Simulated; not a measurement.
# All-electron card of CsS

```yaml
crystal:
  lattice:
    - [-2.61600, 3.49600, 4.80750]
    - [2.61600, -3.49600, 4.80750]
    - [2.61600, 3.49600, -4.80750]
  atoms:
    - { symbol: Cs, position: [0.78130, 0.28130, 0.50000] }
    - { symbol: Cs, position: [0.21870, 0.71870, 0.50000] }
    - { symbol: S, position: [0.84950, 0.00000, 0.84950] }
    - { symbol: S, position: [0.15050, 0.00000, 0.15050] }
```

Atom numbers follow the list: Cs1, Cs2, S3, S4.

The cell is COD entry 1529661, as deposited and not checked against the literature; nothing was relaxed.

No spin–orbit coupling, which matters for the heavy atoms here.

Methods: DFT, PBE, all-electron LAPW, scalar-relativistic; DFT, PBE, PAW with the program's default frozen-core files, scalar-relativistic.

For LAPW: a Γ-centred 6×6×6 k mesh, Fermi–Dirac smearing of 0.01 eV, basis error target 1 meV/atom, no spin polarisation. PAW takes a cutoff of 420 eV at this cell. The runs share mesh, smearing and spin set-up. Values come from LAPW unless marked.

| Property | Result |
| --- | --- |
| Pressure at this cell | 0.17 GPa |
| Band gap | 1.79 eV, indirect from Γ to the line Γ–Y0 (0.382, -0.382, 0.382) |
| Stress xx, yy, zz (compression positive) | 0.14, 1.06, -0.69 GPa |
| Largest force | 0.383 eV/Å on S3 |
| Smallest direct gap on the path | 1.98 eV |
| Löwdin charges (with 0.31 e of the cell spilling out of the atomic basis, so their sizes and signs hang on that basis) | Cs1 0.83, S3 -0.67 e |
| Bader charges (from the PAW run) | Cs1 +0.78, S3 -0.78 e |
| Volume per atom | 296.7 bohr³ |

Cost: of two timed runs behind this (inputs of 4 atoms), the shorter took 22 s of wall time and the longer 42 s, on one thread (processor not recorded). The program was a development build.
